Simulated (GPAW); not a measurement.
The system is ZrTiN2.

```
Zr Ti N
1.0
     3.15874    0.00000    0.00000
     0.00000    3.15874    0.00000
     0.00000    0.00000    4.45966
Zr Ti N
1 1 2
Direct
  0.00000 0.00000 0.00000
  0.50000 0.50000 0.50000
  0.50000 0.50000 0.00000
  0.00000 0.00000 0.50000
```

The cell comes from a database or a generator and needn't be the stable form of this composition.

Base run:

* Program: GPAW 26.7.0
* Functional: LDA
* Potentials or basis: the program's PAW data sets (release 1.2.1) made for this functional
* Cutoff: 800 eV
* Basis: pw
* k mesh: 7 × 7 × 5
* Occupations: fermi-dirac, width 0.05 eV
* Spin: no spin polarisation

Its results: pressure -17.1 GPa.

Problem. The run is repeated on the same cell with these changes: cutoff from 800 eV to 600 eV. What comes out?

Solution. Pressure -23.5 GPa.

Caveats: the cutoff is short for stress and forces, so pressures can be off by a GPa or more (some runs); so large a pressure means that the cell lies far from this level's equilibrium, or that cutoff or potentials fall short (some runs).

Not every run made on this cell is shown here.

Wall times with 4 atoms in the input: LDA single point, 27 s on one thread of AMD EPYC 7R43 (Zen 3); LDA band structure, 2.5 min on one thread of Arm Neoverse V1. The times give a sense of scale, and aren't a controlled comparison. The hosts were shared with other jobs, which can slow a run.
